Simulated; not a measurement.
Space group P4/nmm:1 (No. 129). a = 3.648 Å, b = 3.648 Å, c = 8.094 Å, α = 90.00°, β = 90.00°, γ = 90.00°
```csv
atom,site,symmetry,x,y,z
Zr,2c,4mm,0.0000,0.5000,0.2761
Ge,2a,-4m2,0.0000,0.0000,0.0000
S,2c,4mm,0.0000,0.5000,0.6209
```

Equation of state of this ZrGeS structure (not necessarily the ground state), with shape and atoms relaxed at each volume where symmetry leaves them free. It has no gap at any of these volumes. These are results of an electronic-structure code, DFT PBE, scalar-relativistic, plane waves, PAW, not measurements.

Cutoff 420 eV; k points 10×10×6 on the computed 6-atom cell (Γ-centred); Gaussian smearing, width 0.10 eV; no spin polarisation.

```
V (Å³/atom) E − E(largest V) (meV/atom) P (GPa)
     15.800                        64.15    20.09
     16.339                         7.61    13.75
     16.878                       -29.31     8.38
     17.416                       -49.62     3.84
     17.955                       -55.85    -0.02
     18.494                       -50.12    -3.30
     19.032                       -34.27    -6.08
     19.750                         0.00    -9.10
```

Task: Fit a third-order Birch–Murnaghan equation to E(V).

Result: V0 = 17.95 Å³/atom, B0 = 118 GPa, B0' = 4.5.

Wall times with 6 atoms in the input, where recorded: PBE fixed-volume relaxation (7 runs), 30 to 50 s each on 2 threads of Arm Neoverse V2; PBE cell relaxation, 40 s on 4 threads of Intel Xeon Platinum 8259CL (Skylake/Cascade Lake). Each time covers all that its run computed. The hosts were shared with other jobs. The program was a development build.
